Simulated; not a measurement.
CuO:

```
CELL_PARAMETERS angstrom
0.00000 2.11656 2.11656
2.11656 0.00000 2.11656
2.11656 2.11656 0.00000
ATOMIC_POSITIONS crystal
Cu 0.02950 0.02810 0.90803
O 0.47050 0.47190 0.59197
```

The cell comes from a database or a generator and needn't be the stable form of this composition.

Program: an electronic-structure code. Alike in all runs: potentials or basis built-in PAW; no spin polarisation; cell as given; smearing fermi-dirac 0.05 eV. Hardware: 2 threads of Arm Neoverse V1, on a shared host.

Question: Order these runs on this cell by their wall time, lowest first.
A. task single point; level PBE; k mesh 4 × 4 × 4; cutoff (eV) 420; mesh quality coarse
B. task band structure; level PBE+U; U Cu d U = 5.3 eV; k mesh 11 × 11 × 11; cutoff (eV) 420; points for each segment of the path 14; hubbard projectors ortho-atomic (the default); double counting fll (the default); mesh quality not flagged
C. task single point; level PBE; k mesh 11 × 11 × 11; cutoff (eV) 300; mesh quality not flagged
D. task single point; level PBE; k mesh 19 × 19 × 19; cutoff (eV) 420; mesh quality not flagged

Answer: A (0.81 s), C (6.6 s), B (23 s), D (50 s).

Caveats: some runs use coarse meshes; an odd number of electrons without spin polarisation forces a metal; a magnetic or distorted state may lie lower; the run has no spin polarisation; U without spin polarisation on a metal has little footing (some runs).
